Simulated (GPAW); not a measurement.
Runs of GPAW 26.7.0 on MoS3. The cell holds a slab with vacuum, 8 atoms: a = 3.185 Å, b = 3.185 Å, c = 48.790 Å, α = 90.00°, β = 90.00°, γ = 120.00°. 

| level | potentials or basis | gap on the mesh (eV) | largest force (eV/Å) | work function (eV) |
| --- | --- | --- | --- | --- |
| vdW-DF-cx | GPAW PAW data sets (gpaw-data 1.2.1), pw | none | 0.26 | 7.10 |
| RPBE | the program's PAW data sets (release 1.2.1) made for this functional, pw | none | 0.45 | 6.98 |
| revPBE | the program's PAW data sets (release 1.2.1) made for this functional, pw | none | (b) | 6.98 |
| WC | PAW data sets generated in the run's folder for this functional, pw | none | (a) | (c) |
| BEEF-vdW | GPAW PAW data sets (gpaw-data 1.2.1), pw | none | 0.44 | 7.32 |

Alike in all rows: task single point; no spin polarisation; cell the (0 0 1) slab of MoS2, cut from the database cell, not relaxed; k mesh 10 × 10 × 1; cutoff (eV) 450; smearing fermi-dirac 0.05 eV.

Fill in the values left out.

(a) 0.08; (b) 0.39; (c) 7.07.

Caveats: the PAW data sets were made with another functional, which shifts forces and pressure a little (some runs).

A k mesh can miss the band edges, and the runs leave out spin-orbit coupling on Mo.

A gap of «none» marks a metal or a gap under the smearing width.

Runs at the PBE level aren't shown here.

Wall time of the runs with 8 atoms in the input: RPBE single point, 4.3 min; revPBE single point, 5.8 min; BEEF-vdW single point, 5.8 min; vdW-DF-cx single point, 6 min; WC single point, 6.1 min. They ran on one thread of Intel Xeon Platinum 8259CL (Skylake/Cascade Lake). The times give a sense of scale, and aren't a controlled comparison. The hosts were shared with other jobs, which can slow a run.
